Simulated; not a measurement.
# A run on ZrS that went wrong

Someone meant to compute ZrS with PBEsol, plane waves and PAW and wrote this input.

```yaml
crystal:
  lattice:
    - [0.0, 4.9605330542, 4.9605330542]
    - [4.9605330542, 0.0, 4.9605330542]
    - [4.9605330542, 4.9605330542, 0.0]
  atoms:
    - { symbol: Zr, position: [0.0, 0.0, 0.0] }
    - { symbol: S, position: [0.5, 0.5, 0.5] }
basis:
  ecutwfc: 420
kpoints:
  mp_grid: { grid: [4, 4, 4] }
hamiltonian:
  xc: pbesol
scf:
  occupations: { method: gaussian, width: 0.1 }
  max_iter: 86
output:
  forces: true
  stress: true
  eigenvalues: true
```

Command:

```bash
dft run input.yaml --threads 1 --pin off --max-ram 2560MiB --backend cpu --events-out ev --progress --plain --runs-dir out
```

The program printed (HF is the Harris–Foulkes energy, dr2 the density residual in eV):

```text
Bands: 13, of which v1, the nominal top of the filled ones, is band 9 counted from 1 (8 counted from 0)
Symmetry: 48 space group operations
Space group: Fm-3m (ITA 225), of the structure as read, at distance tolerance 6.2e-5 Å
k-points: 8 of 64
PAW frozen core: Zr, regenerated for the run's functional, and the local potential with it (the file was generated under x = pbe(κ = 0.804, μ = 0.2195), c = pbe(β = 0.0667))
PAW frozen core: S, regenerated for the run's functional, and the local potential with it (the file was generated under x = pbe(κ = 0.804, μ = 0.2195), c = pbe(β = 0.0667))
Initial density: superposition of atomic densities, corrected by the library's trained network
SCF iter   1: HF=-5003.990842 eV  Δρ=2.61e-2  dr2=7.74e0
automatic band count: the SCF goes on with 17 bands, as 13 were too few: the levels above may hold too much charge
SCF iter   2: HF=-5003.731413 eV  Δρ=1.81e-2  dr2=2.53e0
SCF iter   3: HF=-5003.682954 eV  Δρ=3.74e-3  dr2=5.16e-2
SCF iter   4: HF=-5003.701772 eV  Δρ=2.30e-3  dr2=5.06e-2
   ...
SCF iter   9: HF=-5003.703502 eV  Δρ=3.00e-5  dr2=7.49e-6
SCF iter  10: HF=-5003.703502 eV  Δρ=1.11e-5  dr2=1.30e-6
SCF iter  11: F=-5003.703502 eV  HF=-5003.703502 eV  Δρ=9.66e-7  dr2=3.86e-9
SCF 1 converged in 11 iterations: F = -5003.703502 eV  dr2 = 3.86e-9
SCF converged after 11 iterations
Free energy (F): -5003.703502 eV
E sigma→0 (E₀):  -5003.624669 eV
Entropy (-TS):   -0.157666 eV (-78.833 meV/atom)
Fermi energy:    -1.871080 eV
--- Forces (eV/Å), atoms counted from 1 ---
  atom   1  Zr    -0.00000000     0.00000000     0.00000000
  atom   2  S      0.00000000     0.00000000    -0.00000000
--- Stress (GPa, compression-positive) ---
       -2.391382      -0.000000      -0.000000
       -0.000000      -2.391382       0.000000
       -0.000000       0.000000      -2.391382
  P = ⅓ Tr σ = -2.3914 GPa (-23.914 kbar)
```

Question: The run finished without an error. What is wrong all the same?

Answer: The fault is lattice vectors in bohr read as angstrom. Every length is 1.89 times too long, so the atoms are nearly free. The cure is the vectors in angstrom.

The change to the input (which also takes the mesh and iteration limit of the reference run):

```diff
 crystal:
   lattice:
-    - [0.0, 4.9605330542, 4.9605330542]
-    - [4.9605330542, 0.0, 4.9605330542]
-    - [4.9605330542, 4.9605330542, 0.0]
+    - [0.0, 2.625, 2.625]
+    - [2.625, 0.0, 2.625]
+    - [2.625, 2.625, 0.0]
 kpoints:
-  mp_grid: { grid: [4, 4, 4] }
+  mp_grid: { grid: [14, 14, 14] }
 scf:
-  max_iter: 86
```

The mended run converges, with a pressure of -6.43 GPa, no gap. The faulty run's energy lay 6.47 eV per atom higher.

The mended run took 5.9 s on 1 thread of Arm Neoverse V1, with other jobs on the host, peak memory 0.34 GiB.